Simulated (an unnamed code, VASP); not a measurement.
This is a calculation of MoSe2 for the unnamed code.

Contents of input.yaml:

```yaml
crystal:
  lattice:
    - [3.288, 0.0, 0.0]
    - [-1.644, 2.8474915276, 0.0]
    - [0.0, 0.0, 12.9]
  atoms:
    - { symbol: Mo, position: [0.6666666667, 0.3333333333, 0.75] }
    - { symbol: Mo, position: [0.3333333333, 0.6666666667, 0.25] }
    - { symbol: Se, position: [0.6666666667, 0.3333333333, 0.375] }
    - { symbol: Se, position: [0.3333333333, 0.6666666667, 0.875] }
    - { symbol: Se, position: [0.6666666667, 0.3333333333, 0.125] }
    - { symbol: Se, position: [0.3333333333, 0.6666666667, 0.625] }
hamiltonian:
  xc: lda
  pseudopotentials: { kind: paw_fr }
magnetization:
  noncollinear: true
  spin_orbit: true
kpoints:
  mp_grid: { grid: [7, 7, 2] }
  band_path:
    path:
      - [[0.0, 0.0, 0.0], [0.5, 0.0, 0.0], [0.3333333333, 0.3333333333, 0.0], [0.0, 0.0, 0.0], [0.0, 0.0, 0.5], [0.5, 0.0, 0.5], [0.3333333333, 0.3333333333, 0.5], [0.0, 0.0, 0.5]]
      - [[0.5, 0.0, 0.5], [0.5, 0.0, 0.0]]
      - [[0.3333333333, 0.3333333333, 0.0], [0.3333333333, 0.3333333333, 0.5]]
    npoints: 14
scf:
  occupations: { method: fermi_dirac, width: 0.05 }
  n_extra_bands: 15
output:
  forces: true
  stress: true
  eigenvalues: true
  fatbands: true
```

Potentials or basis: unnamed-code PAW.

Run with:

```console
$ dft run input.yaml --threads 2 --pin off --max-ram 5632MiB --backend cpu --events-out ev --progress --plain --runs-dir out
```

Translate it to VASP 6.6.1. Potentials there: VASP PAW LDA potentials, release 64 (Mo_sv, Se).

As run (the cutoff follows the program's own potentials):

File INCAR:

```
SYSTEM = MoSe2
PREC = Accurate ; ENCUT = 520
EDIFF = 1E-7 ; ISMEAR = -1
SIGMA = 0.05 ; LREAL = .FALSE.
LASPH = .TRUE. ; NELM = 100
ALGO = Normal ; ISIF = 2
LWAVE = .FALSE. ; LCHARG = .FALSE.
MAGMOM = 0 0 0 0 0 0 0 0 0 0 0 0 0 0 0 0 0 0 ; LORBIT = 11
LSORBIT = .TRUE. ; GGA_COMPAT = .FALSE.
LMAXMIX = 4
```

KPOINTS

```
regular mesh
0
G
  7 7 2
  0 0 0
```

POSCAR

```
MoSe2
1.0
    3.2880000000      0.0000000000      0.0000000000
   -1.6440000000      2.8474915276      0.0000000000
    0.0000000000      0.0000000000     12.9000000000
Mo Se
2 4
Direct
    0.6666666667      0.3333333333      0.7500000000
    0.3333333333      0.6666666667      0.2500000000
    0.6666666667      0.3333333333      0.3750000000
    0.3333333333      0.6666666667      0.8750000000
    0.6666666667      0.3333333333      0.1250000000
    0.3333333333      0.6666666667      0.6250000000
```

The input KPOINTS_OPT:

```
path GMKGALHA,LM,KH
20
line-mode
reciprocal
 0.0000000000  0.0000000000  0.0000000000  G
 0.5000000000  0.0000000000  0.0000000000  M

 0.5000000000  0.0000000000  0.0000000000  M
 0.3333333333  0.3333333333  0.0000000000  K

 0.3333333333  0.3333333333  0.0000000000  K
 0.0000000000  0.0000000000  0.0000000000  G

 0.0000000000  0.0000000000  0.0000000000  G
 0.0000000000  0.0000000000  0.5000000000  A

 0.0000000000  0.0000000000  0.5000000000  A
 0.5000000000  0.0000000000  0.5000000000  L

 0.5000000000  0.0000000000  0.5000000000  L
 0.3333333333  0.3333333333  0.5000000000  H

 0.3333333333  0.3333333333  0.5000000000  H
 0.0000000000  0.0000000000  0.5000000000  A

 0.5000000000  0.0000000000  0.5000000000  L
 0.5000000000  0.0000000000  0.0000000000  M

 0.3333333333  0.3333333333  0.0000000000  K
 0.3333333333  0.3333333333  0.5000000000  H
```

Potentials or basis: VASP PAW LDA potentials, release 64 (Mo_sv, Se).

Launch:

```console
$ cat potpaw_LDA.64/Mo_sv/POTCAR potpaw_LDA.64/Se/POTCAR > POTCAR
$ mpirun -np 1 vasp_ncl > vasp.out
```

Both were run:

|  | VASP | unnamed code | unnamed code less VASP |
| --- | --- | --- | --- |
| gap on the k mesh at the Fermi level (eV) | 0.96 | 0.97 | +0.006 |
| least direct gap on the mesh (eV) | 1.72 | 1.72 | -0.004 |
| gap along the band path (eV) | 0.79 | 0.79 | +0.005 |
| pressure (GPa) | 1.2 | 0.6 | -0.59 |
| largest component of the traceless stress (GPa) | 3.50 | 3.40 | -0.099 |
| rms of the force components (eV/Å) | 0.314 | 0.276 | -0.0385 |

Atom by atom the forces differ by 0.039 eV/Å (rms over components). The two sets of potentials don't hold the same shells in valence.

Caveats: the cell's inner coordinates are idealised or old, which leaves forces on the atoms; the k mesh misses the band edges, so the gap on the mesh is wider than the one along the path (unnamed code); the PAW data sets come from PBE, with cores solved anew for the run's functional, which leaves a small shift of forces and pressure (unnamed code).

Time and hardware:

- unnamed code: 6.7 min of wall time on 2 threads of an Intel Xeon at 2.5 GHz (Skylake/Cascade Lake), started by `dft run input.yaml --threads 2 --pin off --max-ram 5632MiB --backend cpu --events-out ev --progress --plain --runs-dir out`.

Each time is that of a single run on a host shared with other jobs, which can slow it. A time includes anything else that the run computed. The unnamed code was a development build. These times show the scale of the cost.
